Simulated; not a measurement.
**HgTe (Coloradoite): equation of state with r2SCAN**

Crystal: HgTe (Coloradoite).

```xyz
2
Lattice="0.0000 3.2145 3.2145 3.2145 0.0000 3.2145 3.2145 3.2145 0.0000" Properties=species:S:1:pos:R:3 pbc="T T T"
Hg    0.0000    0.0000    0.0000
Te    4.8217    4.8217    4.8217
```

```json
{
  "Program": "unnamed code",
  "Task": "equation of state",
  "Functional": "r2SCAN",
  "Potentials or basis": "all-electron LAPW, scalar-relativistic",
  "Basis error allowed": "0.001 eV/atom",
  "k mesh": "7 × 7 × 7",
  "Occupations": "fermi-dirac, width 0.05 eV",
  "Spin": "no spin polarisation"
}
```

```yaml
Equilibrium_volume: "35.51 Å³/atom (rough: see the caveat)"
Bulk_modulus: 40 GPa (rough)
```

Energy against volume, from the lowest point:
```csv
volume (Å³/atom),energy (meV/atom)
31.223,83.72
31.887,57.21
32.551,36.49
33.215,20.93
33.880,9.99
34.544,3.16
35.208,0.00
```

All runs of the series together: 2.6 min on 1 thread of AMD EPYC 7R43 64-Core Processor (Zen 3), with other jobs on the host.

Caveat: the minimum lies near or beyond the end of the volumes run. Spin-orbit coupling is left out, which matters for the levels of Hg, Te.
